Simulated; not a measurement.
# ZrO2 (P2_1/c): notebook, part 2 of 2

The steps go on from the part before.

## 5. Band structure, PBE

File input.yaml:

```yaml
crystal:
  lattice:
    - [5.1487, 0.0, 0.0]
    - [0.0, 5.2023, 0.0]
    - [-0.8477618041, 0.0, 5.2551587544]
  atoms:
    - { symbol: Zr, position: [0.2762, 0.4603, 0.709] }
    - { symbol: Zr, position: [0.7238, 0.9603, 0.791] }
    - { symbol: Zr, position: [0.7238, 0.5397, 0.291] }
    - { symbol: Zr, position: [0.2762, 0.0397, 0.209] }
    - { symbol: O, position: [0.0694, 0.1685, 0.8463] }
    - { symbol: O, position: [0.9306, 0.6685, 0.6537] }
    - { symbol: O, position: [0.9306, 0.8315, 0.1537] }
    - { symbol: O, position: [0.0694, 0.3315, 0.3463] }
    - { symbol: O, position: [0.449, 0.7441, 0.9792] }
    - { symbol: O, position: [0.551, 0.2441, 0.5208] }
    - { symbol: O, position: [0.551, 0.2559, 0.0208] }
    - { symbol: O, position: [0.449, 0.7559, 0.4792] }
hamiltonian:
  xc: pbe
  pseudopotentials: { kind: nc, accuracy: standard }
kpoints:
  mp_grid: { grid: [5, 5, 5] }
  band_path:
    path:
      - [[0.0, 0.0, 0.0], [0.0, 0.0, 0.5], [-0.433986103, 0.0, 0.5714582014], [-0.5, 0.0, 0.5], [-0.5, 0.5, 0.5], [-0.566013897, 0.5, 0.4285417986], [-0.5, 0.5, 0.0], [-0.5, 0.0, 0.0], [-0.566013897, 0.0, 0.4285417986]]
      - [[-0.433986103, 0.5, 0.5714582014], [0.0, 0.5, 0.5], [0.0, 0.5, 0.0]]
      - [[0.0, 0.0, 0.5], [0.0, 0.5, 0.5]]
    npoints: 10
scf:
  occupations: { method: fermi_dirac, width: 0.05 }
  n_extra_bands: 30
output:
  forces: true
  stress: true
  eigenvalues: true
  fatbands: false
  write_density: true
  write_potential: true
  elf: true
  volumetric_format: npy
```

Potentials or basis: PseudoDojo standard (PBE files).

Started as:

```
dft run input.yaml --threads 4 --pin off --max-ram 11264MiB --backend cpu --events-out ev --progress --plain --runs-dir out
```

Output:

```text
Warning: RAYON_NUM_THREADS=4 ignored (pool sized by the plan → 4); use --threads N
scf.n_extra_bands = 30 over 48 filled bands (N_el = 96.0): the run solves 78 bands
[... 71 lines left out ...]
  k-point 1: bands = ["-36.9420", "-36.8917", "-36.8788", "-36.8783", "-15.5554", "-15.4971", "-15.4680", "-15.2284", "-15.1610", "-15.0170", "-14.9881", "-14.9806", "-14.9265", "-14.8868", "-14.8548", "-14.8299", "-6.8076", "-5.9385", "-5.8053", "-5.7135", "-5.2188", "-5.1509", "-4.9650", "-4.8182", "5.6741", "5.7735", "6.1183", "6.2763", "6.4394", "6.6657", "7.2388", "7.4904", "7.6338", "7.8916", "8.0381", "8.2365", "8.3816", "8.6271", "8.6942", "8.9706", "9.0586", "9.2089", "9.4050", "9.7727", "9.9103", "10.0427", "10.2523", "10.4398", "14.6803", "14.9823", "15.0609", "15.4895", "15.8303", "16.0014", "16.2894", "16.3685", "16.6027", "16.7418", "17.1450", "17.5133", "17.5326", "17.7704", "17.9427", "18.6235", "18.6483", "19.0663", "19.5195", "19.9599", "20.2422", "21.7566", "23.1458", "23.3859", "24.1141", "24.1621", "24.8520", "25.4324", "25.6589", "25.7649"]
  k-point 2: bands = ["-36.9263", "-36.9070", "-36.8790", "-36.8786", "-15.4521", "-15.4121", "-15.3504", "-15.2987", "-15.2689", "-15.0975", "-14.9711", "-14.9608", "-14.9496", "-14.9206", "-14.8813", "-14.8743", "-6.4050", "-5.9412", "-5.8304", "-5.7666", "-5.2432", "-5.1405", "-5.1375", "-4.9617", "5.9406", "6.1695", "6.2954", "6.4956", "6.9386", "6.9636", "7.1081", "7.1584", "7.2566", "7.8518", "7.8896", "8.0099", "8.1394", "8.4814", "8.5377", "8.9706", "9.0072", "9.2224", "9.2880", "9.6979", "9.8781", "9.9290", "10.0736", "10.1943", "14.7853", "14.9177", "15.0732", "15.2395", "16.0313", "16.0462", "16.4980", "16.5471", "16.6213", "16.6614", "17.2553", "17.4532", "18.0938", "18.1247", "18.2836", "18.5556", "18.6031", "19.0384", "19.4270", "19.9651", "20.1129", "20.5179", "23.4060", "23.7985", "24.0547", "24.5613", "24.6745", "25.2198", "25.8523", "26.1181"]
  k-point 38: bands = ["-36.9161", "-36.9060", "-36.8860", "-36.8826", "-15.5285", "-15.4945", "-15.4246", "-15.3588", "-15.1599", "-15.0602", "-14.9885", "-14.9515", "-14.9022", "-14.8835", "-14.8513", "-14.8285", "-6.3188", "-6.0883", "-5.8403", "-5.7904", "-5.2446", "-5.2074", "-4.9620", "-4.9426", "6.1203", "6.2700", "6.4838", "6.5076", "6.6441", "6.8773", "7.0350", "7.0765", "7.4831", "7.8289", "7.9710", "8.2758", "8.3281", "8.3962", "8.7449", "8.9803", "9.0515", "9.3051", "9.3857", "9.4115", "9.6640", "9.7216", "9.8372", "9.9582", "14.7528", "14.8812", "15.1495", "15.3797", "15.8362", "15.8891", "16.0267", "16.1596", "16.3986", "16.6029", "17.1733", "17.4397", "17.7540", "17.8278", "18.4907", "18.9480", "19.1647", "19.3761", "19.7383", "19.9327", "20.7997", "21.4525", "21.8167", "22.2309", "23.5463", "23.7998", "24.4560", "24.8425", "26.5394", "26.7369"]
```

bands.tsv:

```text
[... 137 lines left out ...]
```

rho_z.tsv:

```text
# z_ang	rho[e/angstrom^3]
# format = dft-planar-average/11
# lattice	5.148700000	0.000000000	0.000000000
# lattice	0.000000000	5.202300000	0.000000000
# lattice	-0.847761804	0.000000000	5.255158754
# sites	12
# site	40	0.821007821	2.394618690	3.725907557
# site	40	3.056049473	4.995768690	4.156830575
# site	40	3.479930375	2.807681310	1.529251198
# site	40	1.244888723	0.206531310	1.098328180
# site	8	-0.360141035	0.876587550	4.447440854
# site	8	4.237198329	3.477737550	3.435297278
# site	8	4.661079231	4.325712450	0.807717901
# site	8	0.063739867	1.724562450	1.819861477
# site	8	1.481637941	3.871031430	5.145851452
# site	8	2.395419352	1.269881430	2.736886679
# site	8	2.819300254	1.331268570	0.109307302
# site	8	1.905518843	3.932418570	2.518272075
0.000000	6.266929e-1
0.088718	6.219108e-1
0.177437	6.108122e-1
0.266155	5.990932e-1
0.354873	5.923732e-1
0.443592	5.981909e-1
[... 52 lines left out ...]
5.145663	6.108122e-1
5.234382	6.219108e-1
```

Wall time 53 s (4 threads of Arm Neoverse V2, shared host); peak memory 3.3 GiB.

Results:

```
Free energy             : -9133.6729 eV
Pressure                : 4.5 GPa
Largest force           : 0.138 eV/Å
Band gap on the k mesh  : 3.69 eV, indirect (least direct gap 3.75 eV)
Band gap along the path : 3.67 eV, indirect (least direct gap 3.72 eV)
```

Forces in eV/Å, atoms in the order of the input:
```
Zr  -0.008 -0.109  0.084
Zr   0.008 -0.109 -0.084
Zr   0.008  0.109 -0.084
Zr  -0.008  0.109  0.084
O   -0.045  0.008 -0.068
O    0.045  0.008  0.068
O    0.045 -0.008  0.068
O   -0.045 -0.008 -0.068
O   -0.020 -0.112 -0.032
O    0.020 -0.112  0.032
O    0.020  0.112  0.032
O   -0.020  0.112 -0.032
```

Levels at the corners of the path, in eV from the valence-band top:
| point | band 44 | band 45 | band 46 | band 47 | band 48 | band 49 | band 50 | band 51 | band 52 | band 53 |
| --- | --- | --- | --- | --- | --- | --- | --- | --- | --- | --- |
| Γ | -0.82 | -0.59 | -0.50 | -0.22 | 0.00 | 4.04 | 4.38 | 4.66 | 4.93 | 5.01 |
| Y | -1.03 | -0.76 | -0.76 | -0.46 | -0.46 | 4.26 | 4.26 | 4.55 | 4.55 | 5.46 |
| H | -1.08 | -1.00 | -0.72 | -0.62 | -0.33 | 3.80 | 3.96 | 4.84 | 4.90 | 5.03 |
| C | -1.23 | -0.93 | -0.93 | -0.47 | -0.47 | 3.87 | 3.87 | 4.90 | 4.90 | 5.12 |
| E | -1.20 | -1.00 | -1.00 | -0.69 | -0.69 | 4.10 | 4.10 | 4.63 | 4.63 | 5.04 |
| M1 | -1.24 | -0.99 | -0.99 | -0.68 | -0.68 | 4.12 | 4.12 | 4.66 | 4.66 | 5.02 |
| A | -1.35 | -0.93 | -0.93 | -0.56 | -0.56 | 4.30 | 4.30 | 4.63 | 4.63 | 5.40 |
| X | -0.88 | -0.72 | -0.55 | -0.42 | -0.07 | 3.67 | 4.55 | 4.59 | 4.76 | 5.18 |
| H1 | -1.08 | -1.00 | -0.72 | -0.62 | -0.33 | 3.80 | 3.96 | 4.84 | 4.90 | 5.03 |
| M | -1.24 | -0.99 | -0.99 | -0.68 | -0.68 | 4.12 | 4.12 | 4.66 | 4.66 | 5.02 |
| D | -0.89 | -0.89 | -0.89 | -0.65 | -0.65 | 4.37 | 4.37 | 4.53 | 4.53 | 5.19 |
| Z | -1.03 | -0.82 | -0.82 | -0.43 | -0.43 | 4.52 | 4.52 | 4.90 | 4.90 | 5.26 |
| Y | -1.03 | -0.76 | -0.76 | -0.46 | -0.46 | 4.26 | 4.26 | 4.55 | 4.55 | 5.46 |
| D | -0.89 | -0.89 | -0.89 | -0.65 | -0.65 | 4.37 | 4.37 | 4.53 | 4.53 | 5.19 |

## 6. The runs side by side

```tsv
level	potentials or basis	spin	cutoff (eV)	gap on the mesh (eV)	pressure (GPa)	largest force (eV/Å)
PBE	built-in PAW	off	420	3.69	4.9	0.14
PBEsol	built-in PAW	SOC, no magnetisation	420	3.62	-1.8	0.15
r2SCAN	built-in PAW	off	500	4.18	1.4	0.12
PBE	PseudoDojo standard (PBE files)	off	1143	3.69	4.5	0.14
```

Alike in all rows: task band structure; cell as given; k mesh 5 × 5 × 5; smearing fermi-dirac 0.05 eV.

Caveats: the PAW data sets come from PBE, with cores solved anew for the run's functional, which leaves a small shift of forces and pressure (some runs).

Total energies depend on the potentials used, so only differences within one code and one set of settings carry meaning.

## 7. How close it comes

Step 2. A measured gap of ZrO2 is 5.83 eV (direct; quoted in “The Role of Oxygen Vacancies in Phase Transition and the Optical Absorption Properties within Nanocrystalline ZrO2”, 2024, pmc:11173411); the calculated 3.67 eV misses it by -2.16 eV. Spin-orbit coupling on Zr is left out. The value is that of PBE, without temperature or zero-point motion. Semilocal functionals fall short of measured gaps as a rule.

Step 3. Against the measured gap of ZrO2, 5.83 eV (direct; quoted in “The Role of Oxygen Vacancies in Phase Transition and the Optical Absorption Properties within Nanocrystalline ZrO2”, 2024, pmc:11173411), the calculated 3.60 eV is off by -2.23 eV. The value is that of PBEsol, without temperature or zero-point motion. Semilocal functionals fall short of measured gaps as a rule.

Step 4. Against the measured gap of ZrO2, 5.83 eV (direct; quoted in “The Role of Oxygen Vacancies in Phase Transition and the Optical Absorption Properties within Nanocrystalline ZrO2”, 2024, pmc:11173411), the calculated 4.17 eV is off by -1.66 eV. Spin-orbit coupling on Zr is left out. The value is that of r2SCAN, without temperature or zero-point motion.

Step 5. A measured gap of ZrO2 is 5.83 eV (direct; quoted in “The Role of Oxygen Vacancies in Phase Transition and the Optical Absorption Properties within Nanocrystalline ZrO2”, 2024, pmc:11173411); the calculated 3.67 eV misses it by -2.16 eV. Spin-orbit coupling on Zr is left out. The value is that of PBE, without temperature or zero-point motion. Semilocal functionals fall short of measured gaps as a rule.
